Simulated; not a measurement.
# AlAs (F-43m): further runs, part 3 of 3

The steps go on from the part before.

## (4) Band structure, RPBE+D3(BJ)+ATM, spin-orbit coupling, no magnetisation

File run.py:

```python
import json

import ase.io
import numpy as np

import dft as az

atoms = ase.io.read("AlAs.xyz")

calculation = (
    az.Crystal.from_ase(atoms)
    .calculation()
    .kpoints(8, 8, 8)
    .functional("rpbe", dispersion="d3bjatm")
    .pseudopotentials(kind="nc_fr", accuracy="stringent")
    .spin("noncollinear", soc=True)
    .scf(extra_bands=6)
    .occupations(method="tetrahedron")
    .band_structure(path=(((0.0, 0.0, 0.0), (0.5, 0.0, 0.5), (0.5, 0.25, 0.75), (0.375, 0.375, 0.75), (0.0, 0.0,
        0.0), (0.5, 0.5, 0.5), (0.625, 0.25, 0.625), (0.5, 0.25, 0.75), (0.5, 0.5, 0.5), (0.375, 0.375, 0.75)),
        ((0.625, 0.25, 0.625), (0.5, 0.0, 0.5))), intervals=14)
    .fat_bands()
    .forces()
    .stress()
)
outcome = calculation.run(threads=2, events_out="events.jsonl")

report = outcome.report
for line in open("events.jsonl"):
    event = json.loads(line)
    if event["event"] == "scf_iter":
        d = event["data"]
        print(f"SCF {d['iter']:3d}  HF = {d['harris_foulkes_ev']:.6f} eV  dr2 = {d['dr2_ev']:.2e} eV")
    elif event["event"] in ("relax_step", "md_step"):
        d = event["data"]
        print(f"{event['event']} {d['step']:3d}  E = {d['lagrangian_ev']:.6f} eV")
np.set_printoptions(precision=5, suppress=True, linewidth=110)
print("converged:", report["converged"], "after", report["n_iterations"], "iterations")
print(f"free energy {report['free_energy_ev']:.6f} eV, Fermi level {report['fermi_energy_ev']:.4f} eV")
for key in ("band_edges_ev", "magnetization_mub", "site_moments_mub", "site_moments_nc_mub", "forces_ev_ang",
                "stress_gpa"):
    if report.get(key) is not None:
        print(key, np.array(report[key]), sep="\n")
```

File AlAs.xyz:

```xyz
2
Lattice="0.0000000000 2.8304000000 2.8304000000 2.8304000000 0.0000000000 2.8304000000 2.8304000000 2.8304000000 0.0000000000" Properties=species:S:1:pos:R:3 pbc="T T T"
As     4.2456000000      4.2456000000      4.2456000000
Al     0.0000000000      0.0000000000      0.0000000000
```

Potentials or basis: PseudoDojo stringent.

Launch:

```sh
$ python run.py
```

Log:

```text
DeckWarning: output.forces, output.stress, relax.cell or npt_langevin: where a Kohn–Sham band that disperses or a degenerate level is filled in part under the method tetrahedron, the forces or the stress that this run publishes need not agree with its energy (scf.occupations.method in the input reference, under Limitations); prefer a smearing scheme for the forces or the stress
DeckWarning: basis.ecutwfc = 1414.992085 eV, auto-derived from the records' recommended cutoffs: set by As (normal level)
PlacementWarning: RAYON_NUM_THREADS=2 ignored (pool sized by the plan → 2); use plan(threads=…)
SCF   1  HF = -8373.917766 eV  dr2 = 5.91e-01 eV
SCF   2  HF = -8373.859740 eV  dr2 = 2.34e-01 eV
SCF   3  HF = -8373.846959 eV  dr2 = 4.66e-03 eV
SCF   4  HF = -8373.849954 eV  dr2 = 3.96e-04 eV
SCF   5  HF = -8373.850128 eV  dr2 = 1.22e-04 eV
SCF   6  HF = -8373.850059 eV  dr2 = 7.21e-06 eV
SCF   7  HF = -8373.849964 eV  dr2 = 1.54e-07 eV
SCF   8  HF = -8373.849964 eV  dr2 = 9.43e-09 eV
converged: True after 8 iterations
free energy -8373.849964 eV, Fermi level 7.1733 eV
band_edges_ev
[7.17331 8.5858 ]
magnetization_mub
0.0
site_moments_nc_mub
[[0. 0. 0.]
 [0. 0. 0.]]
forces_ev_ang
[[ 0.  0. -0.]
 [-0.  0.  0.]]
stress_gpa
[[-6.16967 -0.      -0.     ]
 [-0.      -6.16967  0.     ]
 [-0.       0.      -6.16967]]
```

bands.tsv:

```text
# k_distance	band_0	band_1	band_2	band_3	band_4	band_5	band_6	band_7	band_8	band_9	band_10	band_11	band_12	band_13	band_14	band_15	band_16	band_17	band_18	band_19	band_20	band_21	band_22	band_23	band_24	band_25	band_26	band_27	band_28	band_29	band_30	band_31	sigma_x_0	sigma_x_1	sigma_x_2	sigma_x_3	sigma_x_4	sigma_x_5	sigma_x_6	sigma_x_7	sigma_x_8	sigma_x_9	sigma_x_10	sigma_x_11	sigma_x_12	sigma_x_13	sigma_x_14	sigma_x_15	sigma_x_16	sigma_x_17	sigma_x_18	sigma_x_19	sigma_x_20	sigma_x_21	sigma_x_22	sigma_x_23	sigma_x_24	sigma_x_25	sigma_x_26	sigma_x_27	sigma_x_28	sigma_x_29	sigma_x_30	sigma_x_31	sigma_y_0	sigma_y_1	sigma_y_2	sigma_y_3	sigma_y_4	sigma_y_5	sigma_y_6	sigma_y_7	sigma_y_8	sigma_y_9	sigma_y_10	sigma_y_11	sigma_y_12	sigma_y_13	sigma_y_14	sigma_y_15	sigma_y_16	sigma_y_17	sigma_y_18	sigma_y_19	sigma_y_20	sigma_y_21	sigma_y_22	sigma_y_23	sigma_y_24	sigma_y_25	sigma_y_26	sigma_y_27	sigma_y_28	sigma_y_29	sigma_y_30	sigma_y_31	sigma_z_0	sigma_z_1	sigma_z_2	sigma_z_3	sigma_z_4	sigma_z_5	sigma_z_6	sigma_z_7	sigma_z_8	sigma_z_9	sigma_z_10	sigma_z_11	sigma_z_12	sigma_z_13	sigma_z_14	sigma_z_15	sigma_z_16	sigma_z_17	sigma_z_18	sigma_z_19	sigma_z_20	sigma_z_21	sigma_z_22	sigma_z_23	sigma_z_24	sigma_z_25	sigma_z_26	sigma_z_27	sigma_z_28	sigma_z_29	sigma_z_30	sigma_z_31
# fermi_ev = 7.173314
[... 156 lines left out ...]
7.012844	-184.124463	-184.124463	-130.949691	-130.949691	-125.927480	-125.927480	-125.927480	-125.927480	-35.053484	-35.053434	-35.052994	-35.052981	-34.328476	-34.328368	-34.322696	-34.322684	-34.322438	-34.322391	-9.934756	-9.934198	-5.516463	-5.502235	-2.512729	-2.476037	-2.232667	-2.225974	1.570048	1.575251	2.447573	2.472386	9.887229	9.909290	0.707039	-0.707039	-0.235702	0.235702	0.613024	-0.492409	0.021003	-0.141618	0.028779	0.027870	0.259525	-0.316118	-0.283274	0.276911	-0.431152	0.465834	-0.323941	0.295567	0.707107	-0.707107	-0.706688	0.706820	0.621579	-0.644747	0.644134	-0.621212	0.707075	-0.707099	-0.706930	0.707085	0.101478	-0.233107	-0.000320	0.000320	-0.000001	0.000001	-0.000001	0.000001	0.000006	-0.000006	0.000000	-0.000000	-0.000000	0.000000	-0.000000	0.000000	-0.000000	0.000000	-0.000000	0.000000	0.000000	-0.000000	-0.000000	-0.000000	-0.000000	0.000000	-0.000000	0.000000	0.000000	-0.000000	-0.000000	0.000000	-0.000000	0.000000	-0.707174	0.707174	0.235703	-0.235703	-0.613025	0.492409	-0.021006	0.141622	-0.028779	-0.027870	-0.259525	0.316118	0.283274	-0.276911	0.431152	-0.465834	0.323941	-0.295567	-0.707107	0.707107	0.706688	-0.706820	-0.621579	0.644747	-0.644134	0.621212	-0.707075	0.707099	0.706930	-0.707085	-0.101478	0.233107
7.040875	-184.124463	-184.124463	-130.949691	-130.949691	-125.927480	-125.927480	-125.927479	-125.927479	-35.053482	-35.053443	-35.052989	-35.052980	-34.328466	-34.328384	-34.322695	-34.322686	-34.322429	-34.322392	-9.935748	-9.935326	-5.525890	-5.515336	-2.432546	-2.403002	-2.237778	-2.231381	1.509517	1.512689	2.349233	2.367842	10.008082	10.028031	0.706234	-0.706234	-0.235703	0.235703	0.634290	-0.588129	0.116716	-0.162877	0.025479	0.016994	0.262850	-0.305280	-0.283623	0.278826	-0.426640	0.453525	-0.313572	0.291443	0.707107	-0.707107	-0.706705	0.706803	0.527021	-0.541872	0.541294	-0.526636	0.707089	-0.707098	-0.706954	0.707071	0.043269	-0.146528	0.001161	-0.001161	0.000001	-0.000001	-0.000000	0.000000	0.000002	-0.000002	-0.000000	0.000000	-0.000000	0.000000	0.000000	0.000000	-0.000000	0.000000	-0.000000	0.000000	-0.000000	0.000000	-0.000000	0.000000	-0.000000	0.000000	0.000000	-0.000000	0.000000	0.000000	-0.000000	-0.000000	0.000000	-0.000000	-0.707978	0.707978	0.235702	-0.235702	-0.634290	0.588129	-0.116732	0.162894	-0.025479	-0.016994	-0.262850	0.305280	0.283623	-0.278826	0.426640	-0.453525	0.313572	-0.291443	-0.707107	0.707107	0.706705	-0.706803	-0.527021	0.541872	-0.541294	0.526636	-0.707089	0.707098	0.706954	-0.707071	-0.043269	0.146528
7.068905	-184.124463	-184.124463	-130.949691	-130.949691	-125.927480	-125.927480	-125.927480	-125.927480	-35.053478	-35.053452	-35.052985	-35.052979	-34.328455	-34.328400	-34.322695	-34.322688	-34.322420	-34.322395	-9.936550	-9.936267	-5.532256	-5.525276	-2.376952	-2.357010	-2.231968	-2.227824	1.458627	1.460192	2.283284	2.295544	10.101762	10.117031	0.706548	-0.706548	-0.235701	0.235701	0.660976	-0.629445	0.158055	-0.189586	0.021071	0.007223	0.267272	-0.295538	-0.283633	0.280424	-0.424378	0.442497	-0.304157	0.289219	0.707107	-0.707107	-0.706721	0.706786	0.337511	-0.312415	0.311874	-0.337104	0.707099	-0.707099	-0.706978	0.707055	0.005404	-0.074689	0.001329	-0.001329	-0.000001	0.000001	-0.000001	0.000000	-0.000003	0.000003	0.000000	-0.000000	0.000000	-0.000000	-0.000000	0.000000	0.000000	-0.000000	0.000000	-0.000000	0.000000	-0.000000	0.000000	-0.000000	-0.000000	0.000000	0.000000	-0.000000	-0.000000	0.000000	0.000000	-0.000000	0.000000	0.000000	-0.707664	0.707664	0.235703	-0.235703	-0.660975	0.629444	-0.158025	0.189556	-0.021071	-0.007223	-0.267272	0.295538	0.283633	-0.280424	0.424378	-0.442497	0.304157	-0.289219	-0.707107	0.707107	0.706721	-0.706786	-0.337511	0.312415	-0.311874	0.337104	-0.707099	0.707099	0.706978	-0.707055	-0.005404	0.074689
7.096935	-184.124463	-184.124463	-130.949691	-130.949691	-125.927480	-125.927480	-125.927479	-125.927479	-35.053473	-35.053460	-35.052982	-35.052979	-34.328443	-34.328415	-34.322693	-34.322690	-34.322412	-34.322399	-9.937047	-9.936905	-5.535435	-5.531961	-2.347251	-2.338000	-2.219548	-2.218319	1.424439	1.425007	2.246606	2.252658	10.162762	10.171076	0.704708	-0.704708	0.235710	-0.235710	0.098033	-0.099539	-0.569118	0.570623	0.015575	-0.001445	0.272774	-0.286890	-0.283314	0.281706	-0.424702	0.433776	-0.296724	0.289245	0.707107	-0.707107	-0.706737	0.706769	0.110727	-0.072184	0.071682	-0.110293	0.707104	-0.707102	-0.707000	0.707038	-0.010760	-0.023652	0.001006	-0.001006	0.000004	-0.000004	-0.000027	0.000027	0.000077	-0.000077	0.000000	-0.000000	-0.000000	0.000000	-0.000000	0.000000	0.000000	-0.000000	0.000000	-0.000000	-0.000000	0.000000	0.000000	-0.000000	0.000000	-0.000000	0.000000	-0.000000	-0.000000	0.000000	-0.000000	0.000000	-0.000000	0.000000	-0.709497	0.709497	-0.235695	0.235695	-0.097959	0.099465	0.569683	-0.571189	-0.015575	0.001445	-0.272774	0.286890	0.283314	-0.281706	0.424702	-0.433776	0.296724	-0.289245	-0.707107	0.707107	0.706737	-0.706769	-0.110727	0.072184	-0.071682	0.110293	-0.707104	0.707102	0.707000	-0.707038	0.010760	0.023652
7.124966	-184.124463	-184.124463	-130.949691	-130.949691	-125.927480	-125.927480	-125.927479	-125.927479	-35.053467	-35.053467	-35.052980	-35.052980	-34.328430	-34.328430	-34.322692	-34.322692	-34.322405	-34.322405	-9.937172	-9.937172	-5.535350	-5.535350	-2.336175	-2.336175	-2.213244	-2.213244	1.412487	1.412487	2.236687	2.236687	10.186597	10.186597	0.952498	-0.952498	0.004075	-0.004075	-0.000000	-0.000000	-0.025989	0.025990	-0.009252	0.009252	0.274638	-0.274638	0.295598	-0.295598	0.559839	-0.559839	-0.249204	0.249204	-0.651633	0.651633	-0.667659	0.667659	-0.000070	0.000070	-0.000001	0.000001	0.839237	-0.839237	-0.991501	0.991501	-0.000478	0.000478	-0.298662	0.298662	-0.113107	0.113107	0.397626	-0.397626	0.300231	-0.300231	-0.343326	0.343326	-0.137944	0.137944	0.081701	-0.081701	-0.020085	0.020085	0.165749	-0.165749	-0.417440	0.417440	0.513645	-0.513645	0.882839	-0.882839	0.294008	-0.294008	0.488511	-0.488511	0.062083	-0.062083	0.560312	-0.560312	0.059573	-0.059573	-0.313530	0.313530	0.000000	0.000001	-0.288471	0.288470	-0.004944	0.004944	-0.115355	0.115355	0.165339	-0.165339	-0.222044	0.222044	0.304999	-0.304999	0.633338	-0.633338	0.537715	-0.537715	-0.000299	0.000299	0.000002	-0.000002	0.238810	-0.238810	-0.113243	0.113243	-0.005542	0.005542
```

engine_input.yaml:

```text
crystal:
  lattice:
    - [0.0, 2.8304, 2.8304]
    - [2.8304, 0.0, 2.8304]
    - [2.8304, 2.8304, 0.0]
  atoms:
    - { symbol: As, position: [0.7499999999999999, 0.7499999999999999, 0.7499999999999999] }
    - { symbol: Al, position: [0.0, 0.0, 0.0] }
kpoints:
  mp_grid:
    grid: [8, 8, 8]
  band_path:
    path:
      - [[0.0, 0.0, 0.0], [0.5, 0.0, 0.5], [0.5, 0.25, 0.75], [0.375, 0.375, 0.75], [0.0, 0.0, 0.0], [0.5, 0.5, 0.5], [0.625, 0.25, 0.625], [0.5, 0.25, 0.75], [0.5, 0.5, 0.5], [0.375, 0.375, 0.75]]
      - [[0.625, 0.25, 0.625], [0.5, 0.0, 0.5]]
    npoints: 14
hamiltonian:
  xc: rpbe
  dispersion: d3bjatm
  pseudopotentials:
    kind: nc_fr
    accuracy: stringent
magnetization:
  noncollinear: true
  spin_orbit: true
scf:
  n_extra_bands: 6
  occupations:
    method: tetrahedron
output:
  fatbands: true
  forces: true
  stress: true
```

Wall time 2.1 min (2 threads of Arm Neoverse V1, shared host); peak memory 1.4 GiB.

Results:

```
Free energy             : -8373.8500 eV
Pressure                : -6.2 GPa
Band gap on the k mesh  : 1.41 eV, indirect (least direct gap 2.07 eV)
Band gap along the path : 1.41 eV, indirect (least direct gap 2.07 eV)
```

Levels at the corners of the path, in eV from the valence-band top:
```tsv
point	band 23	band 24	band 25	band 26	band 27	band 28	band 29	band 30
Γ	0.00	0.00	0.00	0.00	2.07	2.07	4.15	4.15
X	-2.34	-2.34	-2.21	-2.21	1.41	1.41	2.24	2.24
W	-3.33	-3.20	-2.91	-2.90	4.30	4.30	5.50	5.61
K	-3.54	-3.45	-1.90	-1.90	2.19	2.20	4.89	4.94
Γ	0.00	0.00	0.00	0.00	2.07	2.07	4.15	4.15
L	-1.01	-1.01	-0.84	-0.84	2.10	2.10	4.58	4.58
U	-3.54	-3.45	-1.90	-1.90	2.19	2.20	4.89	4.94
W	-3.33	-3.20	-2.91	-2.90	4.30	4.30	5.50	5.61
L	-1.01	-1.01	-0.84	-0.84	2.10	2.10	4.58	4.58
K	-3.54	-3.45	-1.90	-1.90	2.19	2.20	4.89	4.94
U	-3.54	-3.45	-1.90	-1.90	2.19	2.20	4.89	4.94
X	-2.34	-2.34	-2.21	-2.21	1.41	1.41	2.24	2.24
```

Caveat: the potentials were made for another functional, which shifts forces and pressure; with tetrahedron occupations forces and stress needn't match the slope of the energy.

## (5) Projected density of states, r2SCAN-EpsX

run.py: that of step 4 with these lines changed.

```diff
@@ -7,3 +7,3 @@
 
-atoms = ase.io.read("AlAs.xyz")
+atoms = ase.io.read("POSCAR", format="vasp")
 
@@ -12,14 +12,11 @@
     .calculation()
-    .kpoints(8, 8, 8)
-    .functional("rpbe", dispersion="d3bjatm")
-    .pseudopotentials(kind="nc_fr", accuracy="stringent")
-    .spin("noncollinear", soc=True)
+    .kpoints(4, 4, 4)
+    .functional(exchange="r2scan", correlation="r2scan", exact_fraction="inverse_dielectric")
+    .pseudopotentials(kind="nc")
     .scf(extra_bands=6)
-    .occupations(method="tetrahedron")
-    .band_structure(path=(((0.0, 0.0, 0.0), (0.5, 0.0, 0.5), (0.5, 0.25, 0.75), (0.375, 0.375, 0.75), (0.0, 0.0,
-        0.0), (0.5, 0.5, 0.5), (0.625, 0.25, 0.625), (0.5, 0.25, 0.75), (0.5, 0.5, 0.5), (0.375, 0.375, 0.75)),
-        ((0.625, 0.25, 0.625), (0.5, 0.0, 0.5))), intervals=14)
-    .fat_bands()
+    .occupations(method="methfessel_paxton", width=0.01)
+    .density_of_states(energy_step=0.05, projected=True)
     .forces()
     .stress()
+    .band_table(publish=True)
 )
```

File POSCAR:

```
AlAs
1.0
    0.0000000000      2.8304000000      2.8304000000
    2.8304000000      0.0000000000      2.8304000000
    2.8304000000      2.8304000000      0.0000000000
As Al
1 1
Direct
    0.7500000000      0.7500000000      0.7500000000
    0.0000000000      0.0000000000      0.0000000000
```

Potentials or basis: NC or PseudoDojo by element.

Launch:

```sh
$ python run.py
```

Run time: 81 s. Hardware: 2 threads of Arm Neoverse V1, shared host; peak memory 1.5 GiB.

It converged, with:

```
Free energy             : -2933.2528 eV
Pressure                : -0.4 GPa
Band gap on the k mesh  : 2.43 eV, indirect (least direct gap 3.02 eV)
Share of exact exchange : 0.119
```

Levels at points of the mesh, in eV from the valence-band top:
| k point | band 6 | band 7 | band 8 | band 9 | band 10 | band 11 | band 12 | band 13 |
| --- | --- | --- | --- | --- | --- | --- | --- | --- |
| (0.00, 0.00, 0.00) | -12.91 | 0.00 | 0.00 | 0.00 | 3.02 | 5.49 | 5.49 | 5.49 |
| (0.00, 0.00, -0.50) | -11.38 | -5.98 | -0.88 | -0.88 | 3.16 | 5.91 | 5.91 | 9.10 |
| (0.00, -0.50, -0.50) | -10.79 | -5.84 | -2.33 | -2.33 | 2.43 | 3.34 | 11.94 | 11.94 |

States per cell in windows of 1 eV (zero at the valence-band top; states under -8 eV left out):
| from (eV) | total | As 4p | Al 3p | Al 3s | As 4s |
| --- | --- | --- | --- | --- | --- |
| -8.0 | 0.00 | 0.00 | 0.00 | 0.00 | 0.00 |
| -7.0 | 0.00 | 0.00 | 0.00 | 0.00 | 0.00 |
| -6.0 | 1.19 | 0.66 | 0.10 | 0.38 | 0.04 |
| -5.0 | 0.50 | 0.29 | 0.05 | 0.13 | 0.04 |
| -4.0 | 0.44 | 0.28 | 0.08 | 0.05 | 0.03 |
| -3.0 | 1.52 | 1.00 | 0.44 | 0.06 | 0.02 |
| -2.0 | 1.67 | 1.21 | 0.43 | 0.01 | 0.00 |
| -1.0 | 0.67 | 0.54 | 0.12 | 0.00 | 0.00 |
| 0.0 | 0.00 | 0.00 | 0.00 | 0.00 | 0.00 |
| 1.0 | 0.00 | 0.00 | 0.00 | 0.00 | 0.00 |
| 2.0 | 0.02 | 0.00 | 0.01 | 0.00 | 0.00 |
| 3.0 | 1.26 | 0.12 | 0.54 | 0.29 | 0.19 |
| 4.0 | 0.77 | 0.14 | 0.31 | 0.13 | 0.06 |
| 5.0 | 0.48 | 0.10 | 0.15 | 0.09 | 0.02 |
| 6.0 | 1.95 | 0.38 | 0.83 | 0.23 | 0.09 |
| 7.0 | 1.95 | 0.34 | 0.88 | 0.14 | 0.11 |

Caveat: the k mesh is coarse (spacing up to 0.48 Å⁻¹), so the values aren't converged, least of all with exact exchange; the potentials were made for another functional, which shifts forces and pressure; the thresholds are loose for stress.

## (6) Overview

```csv
task,level,potentials or basis,spin,k mesh,cutoff (eV),smearing,driver,q mesh,points for each segment of the path,mesh quality,gap on the mesh (eV),pressure (GPa)
phonons,PBEsol+D4,PseudoDojo PBEsol,off,6 × 6 × 6,1143,fixed,chain,2 × 2 × 2,8,not flagged,1.32,-
phonons,PBEsol+D4,PseudoDojo standard (PBEsol files),off,6 × 6 × 6,1143,fixed,-,2 × 2 × 2,8,not flagged,1.32,-
band structure,RPBE+D3(BJ)+ATM,PseudoDojo stringent,"SOC, no magnetisation",8 × 8 × 8,1415,tetrahedron,chain,-,14,not flagged,1.41,-6.2
projected density of states,r2SCAN-EpsX,NC or PseudoDojo by element,off,4 × 4 × 4,1143,methfessel-paxton 0.01 eV,chain,-,-,coarse,2.43,-0.4
```

Alike in all rows: cell as given.

Caveats: some runs use coarse meshes; the potentials were made for another functional, which shifts forces and pressure (some runs); with tetrahedron occupations forces and stress needn't match the slope of the energy (some runs); the thresholds are loose for stress (some runs).

Absolute energies hang on the potentials; compare differences alone.

## (7) How close it comes

Step 2. Against the measured high-frequency dielectric constant of AlAs, 8.16 (a printed reference work, textbook), the calculated 9.44 is off by +15.6 %.

Step 3. Against the measured high-frequency dielectric constant of AlAs, 8.16 (a printed reference work, textbook), the calculated 9.44 is off by +15.6 %.
